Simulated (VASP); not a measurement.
# Si (P6/mmm) in VASP: a series of runs, part 2 of 2

VASP 6.6.1. The steps go on from the part before.

## 3. Elastic constants, PBEsol

POSCAR

```
Si
1.0
    2.6205428149      0.0000000000      0.0000000000
   -1.3102714075      2.2694566494      0.0000000000
    0.0000000000      0.0000000000      2.4663543900
Si
1
Direct
    0.0000000000      0.0000000000      0.0000000000
```

INCAR.step1

```
PREC = Accurate ; ENCUT = 600
EDIFF = 1E-8 ; ISMEAR = -1
SIGMA = 0.05 ; LREAL = F
LASPH = T ; NELM = 100
ALGO = Normal ; ISIF = 3
LWAVE = F ; LCHARG = F
GGA = PS ; IBRION = 2
NSW = 40 ; EDIFFG = -0.002
```

INCAR.step2

```
PREC = Accurate ; ENCUT = 600
EDIFF = 1E-8 ; ISMEAR = -1
SIGMA = 0.05 ; LREAL = F
LASPH = T ; NELM = 100
ALGO = Normal ; ISIF = 3
LWAVE = F ; LCHARG = F
GGA = PS ; IBRION = 6
NFREE = 2 ; POTIM = 0.015
NSW = 1
```

KPOINTS

```
Automatic mesh
0
Gamma
  9 9 8
```

Potentials or basis: VASP PAW PBE potentials, release 64 (Si).

Run with:

```
cat potpaw_PBE.64/Si/POTCAR > POTCAR
cp INCAR.step1 INCAR
mpirun -np 1 vasp_std > vasp.out
cp CONTCAR POSCAR
cp INCAR.step2 INCAR
mpirun -np 1 vasp_std > vasp.out
```

OUTCAR:

```text
PREC = Accurate
   ENCUT = 600
   EDIFF = 1E-8
   ISMEAR = -1
   LREAL = F
   LASPH = T
   NELM = 100
   ISIF = 3
   GGA = PS
   IBRION = 6
   NFREE = 2
   POTIM = 0.015
   NSW = 1

 ion  position               nearest neighbor table
   1  0.000  0.000  0.000-

  LATTYP: Found a hexagonal cell.
 ALAT       =     2.6146079626
 C/A-ratio  =     0.9483888365

  Lattice vectors:

 A1 = (   2.6146079626,   0.0000000000,   0.0000000000)
 A2 = (  -1.3073039814,   2.2643169166,   0.0000000000)
 A3 = (   0.0000000000,   0.0000000000,   2.4796650036)

Analysis of symmetry for initial positions (statically):
=====================================================================
 Subroutine PRICEL returns:
 Original cell was already a primitive cell.

 Routine SETGRP: Setting up the symmetry group for a
 hexagonal supercell.
[... 620 lines left out ...]

 INTERNAL STRAIN TENSORS FROM DISPLACED ATOMS
 ============================================

 INTERNAL STRAIN TENSOR FOR ION    1 for displacements in x,y,z  (eV/Angst):
          X           Y           Z          XY          YZ          ZX
  --------------------------------------------------------------------------------
  x     0.00000     0.00000     0.00000     0.00000     0.00000     0.00000
  y     0.00000     0.00000     0.00000     0.00000     0.00000     0.00000
  z     0.00000     0.00000     0.00000     0.00000     0.00000     0.00000

 Eigenvectors and eigenvalues of the dynamical matrix
 ----------------------------------------------------

   1 f/i=    0.000000 THz     0.000000 2PiTHz    0.000000 cm-1     0.000000 meV
             X         Y         Z           dx          dy          dz
      0.000000  0.000000  0.000000     0.647500    0.762065    0.000000

   2 f/i=    0.000000 THz     0.000000 2PiTHz    0.000000 cm-1     0.000000 meV
             X         Y         Z           dx          dy          dz
      0.000000  0.000000  0.000000    -0.762065    0.647500    0.000000

   3 f/i=    0.000000 THz     0.000000 2PiTHz    0.000000 cm-1     0.000000 meV
             X         Y         Z           dx          dy          dz
      0.000000  0.000000  0.000000     0.000000    0.000000    1.000000

--------------------------------------------------------------------------------------------------------

 ELASTIC MODULI CONTR FROM IONIC RELAXATION (kBar)
 Direction    XX          YY          ZZ          XY          YZ          ZX
 --------------------------------------------------------------------------------
 XX           0.0000      0.0000      0.0000      0.0000      0.0000      0.0000
 YY           0.0000      0.0000      0.0000      0.0000      0.0000      0.0000
 ZZ           0.0000      0.0000      0.0000      0.0000      0.0000      0.0000
 XY           0.0000      0.0000      0.0000      0.0000      0.0000      0.0000
 YZ           0.0000      0.0000      0.0000      0.0000      0.0000      0.0000
 ZX           0.0000      0.0000      0.0000      0.0000      0.0000      0.0000
 --------------------------------------------------------------------------------

 TOTAL ELASTIC MODULI (kBar)
 Direction    XX          YY          ZZ          XY          YZ          ZX
 --------------------------------------------------------------------------------
 XX        2372.9456   1080.7555    153.1829     -0.0000      0.0000      0.0000
 YY        1080.7555   2372.9456    153.1829     -0.0000      0.0000      0.0000
 ZZ         153.1829    153.1829   3319.8124     -0.0000      0.0000      0.0000
 XY          -0.0000     -0.0000     -0.0000    646.0951      0.0000     -0.0000
 YZ           0.0000      0.0000      0.0000      0.0000    992.8197     -0.0000
 ZX           0.0000     -0.0000     -0.0000     -0.0000     -0.0000    992.8197
 --------------------------------------------------------------------------------
```

Hardware: 1 thread of Intel Xeon Platinum 8488C (Sapphire Rapids), shared host.

Results:

```yaml
Relaxed_volume: 14.68 Å³/atom
Relaxed_cell: a = 2.615 Å, b = 2.615 Å, c = 2.480 Å, α = 90.00°, β = 90.00°, γ = 120.00°
Space_group_after_relaxing_to_0.05_Å: P6/mmm (No. 191)
Voigt_bulk_modulus: 120 GPa
```

The path:
```tsv
step	energy change (eV)	largest force (eV/Å)	pressure (GPa)	volume (Å³)
1	0.0000	0.0000	0.11	14.67
2	-0.0005	0.0000	-0.08	14.69
3	-0.0005	0.0000	-0.05	14.69
4	-0.0005	0.0000	-0.05	14.69
5	-0.0005	0.0000	0.03	14.68
6	-0.0005	0.0000	0.01	14.68
7	-0.0005	0.0000	0.01	14.68
8	-0.0005	0.0000	0.00	14.68
```

Final structure:
```
Si
1.0
     2.61461    0.00000    0.00000
    -1.30730    2.26432    0.00000
     0.00000    0.00000    2.47966
Si
1
Cartesian
  1.3073 2.2643 0.0000
```

Elastic tensor in Voigt notation (GPa, in the Cartesian axes of the cell as first typed):
```
237 108  15   0   0   0
108 237  15   0   0   0
 15  15 332   0   0   0
  0   0   0  99   0   0
  0   0   0   0  99   0
  0   0   0   0   0  65
```

Clamped-ion elastic tensor (GPa):
```
237 108  15   0   0   0
108 237  15   0   0   0
 15  15 332   0   0   0
  0   0   0  99   0   0
  0   0   0   0  99   0
  0   0   0   0   0  65
```

Caveat: the PAW data sets were made with another functional, which shifts forces and pressure a little.

## 4. Single point, PBE, 14.08 Å³/atom (strain = -0.04)

INCAR

```
SYSTEM = Si
PREC = Accurate
ENCUT = 520
EDIFF = 1E-7
ISMEAR = -1
SIGMA = 0.05
LREAL = .FALSE.
LASPH = .TRUE.
NELM = 100
ALGO = Normal
ISIF = 2
LWAVE = .FALSE.
LCHARG = .FALSE.
GGA = PE
NBANDS = 8
```

KPOINTS

```
regular mesh
0
G
  12 12 11
  0 0 0
```

POSCAR, as its differences from that of step 3:

```diff
@@ -4,3 +4,3 @@
    -1.3102714075      2.2694566494      0.0000000000
-    0.0000000000      0.0000000000      2.4663543900
+    0.0000000000      0.0000000000      2.3677002144
 Si
```

Potentials or basis: VASP PAW PBE potentials, release 64 (Si).

Run with:

```
cat potpaw_PBE.64/Si/POTCAR > POTCAR
mpirun -np 1 vasp_std > vasp.out
```

OUTCAR:

```text
SYSTEM = Si
   PREC = Accurate
   ENCUT = 520
   EDIFF = 1E-7
   ISMEAR = -1
   LREAL = .FALSE.
   LASPH = .TRUE.
   NELM = 100
   ISIF = 2
   GGA = PE

 ion  position               nearest neighbor table
   1  0.000  0.000  0.000-

  LATTYP: Found a hexagonal cell.
 ALAT       =     2.6205428149
 C/A-ratio  =     0.9035151805

  Lattice vectors:

 A1 = (   2.6205428149,   0.0000000000,   0.0000000000)
 A2 = (  -1.3102714075,   2.2694566494,   0.0000000000)
 A3 = (   0.0000000000,   0.0000000000,   2.3677002144)
[... 435 lines left out ...]
  band No.  band energies     occupation
      1      -0.9702      2.00000
      2       8.0200      2.00000
      3      15.9039      0.00000
      4      16.6916      0.00000
      5      20.4976      0.00000
      6      27.8774      0.00000
      7      27.9215      0.00000
      8      32.0721      0.00000

 [... further k-points ...]
[... 5 lines left out ...]
  --------------------------------------------------------------------------------------
  -------------------------------------------------------------------------------------
  Total        0.3338576      0.3338576      1.8711151     -0.0000000      0.0000000      0.0000000
  in kB       37.9867327     37.9867327    212.8978212     -0.0000000      0.0000000      0.0000000
  external PRESSURE =      96.2904289 kB  Pullay stress =       0.0000000 kB

 VOLUME and BASIS-vectors are now :
 -----------------------------------------------------------------------------
  energy-cutoff  :      520.00
  volume of cell :       14.08
      direct lattice vectors                 reciprocal lattice vectors
     2.620542815  0.000000000  0.000000000     0.381600329  0.220317053  0.000000000
    -1.310271407  2.269456649  0.000000000     0.000000000  0.440634105  0.000000000
     0.000000000  0.000000000  2.367700214     0.000000000  0.000000000  0.422350766

 POSITION                                       TOTAL-FORCE (eV/Angst)
 -----------------------------------------------------------------------------------
      0.00000      0.00000      0.00000         0.000000      0.000000      0.000000
 -----------------------------------------------------------------------------------
    total drift:                                0.000000     -0.000000      0.000000

  FREE ENERGIE OF THE ION-ELECTRON SYSTEM (eV)
  ---------------------------------------------------
  free  energy   TOTEN  =        -5.0726431984 eV

  energy  without entropy=       -5.0688482394  energy(sigma->0) =       -5.07074572
```

stdout:

```text
POSCAR found type information on POSCAR Si
 POSCAR found :  1 types and       1 ions
 scaLAPACK will be used
 LDA part: xc-table for (Slater+PW92), standard interpolation
 POSCAR, INCAR and KPOINTS ok, starting setup
 FFT: planning ... GRIDC
 FFT: planning ... GRID_SOFT
 FFT: planning ... GRID
 WAVECAR not read
 entering main loop
```

Hardware: 1 thread of Intel Xeon Platinum 8175M at 2.50GHz (Skylake/Cascade Lake), shared host.

What came out:

```
Free energy            : -5.0726 eV
Pressure               : 9.6 GPa
Band gap on the k mesh : none (metal or under the smearing width)
```

## 5. Single point, PBE, 14.37 Å³/atom (strain = -0.02)

INCAR is that of step 4.

KPOINTS is that of step 4.

POSCAR, as its differences from that of step 4:

```diff
@@ -4,3 +4,3 @@
    -1.3102714075      2.2694566494      0.0000000000
-    0.0000000000      0.0000000000      2.3677002144
+    0.0000000000      0.0000000000      2.4170273022
 Si
```

Run with:

```
cat potpaw_PBE.64/Si/POTCAR > POTCAR
mpirun -np 1 vasp_std > vasp.out
```

Hardware: 1 thread of Intel Xeon Platinum 8175M at 2.50GHz (Skylake/Cascade Lake), shared host.

It converged, with:

* Free energy: -5.1027 eV
* Pressure: 5.9 GPa
* Band gap on the k mesh: none (metal or under the smearing width)
